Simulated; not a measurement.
**NbP₂ (C2/m), one atom moved along a line**

Method: DFT PBE, scalar-relativistic, plane waves, PAW. Cutoff 420 eV, Γ-centred 16×16×8 k-points, Gaussian smearing of 0.15 eV. No spin polarisation. Energies are free energies at this smearing, counted from the undisturbed cell; pressure is positive in compression.

Reference structure (relaxed at this level; it needn't be the usual structure):

```
CELL_PARAMETERS angstrom
4.44542 -1.64168 0.00625
4.44542 1.64168 0.00625
-3.67410 0.00000 6.61512
ATOMIC_POSITIONS crystal
Nb 0.84041 0.84041 0.79964
Nb 0.15959 0.15959 0.20036
P 0.59688 0.59688 0.89980
P 0.40312 0.40312 0.10020
P 0.13391 0.13391 0.52597
P 0.86609 0.86609 0.47403
```

Atom 5 (P) is moved by x along the Cartesian unit vector (0.000, 1.000, 0.000); the cell and all other atoms stay fixed. The cell is metallic on the mesh throughout.

```tsv
x (Å)	ΔE (meV/cell)	force along x on the moved atoms (eV/Å)
-0.2000	114.5	1.14
-0.0667	12.7	0.38
0.0000	0.0	0.00
0.1333	50.9	-0.76
```

Cost: 4 runs of about 5.8 core-minutes in all, on Intel Xeon 6975P-C (Granite Rapids) (shared hosts).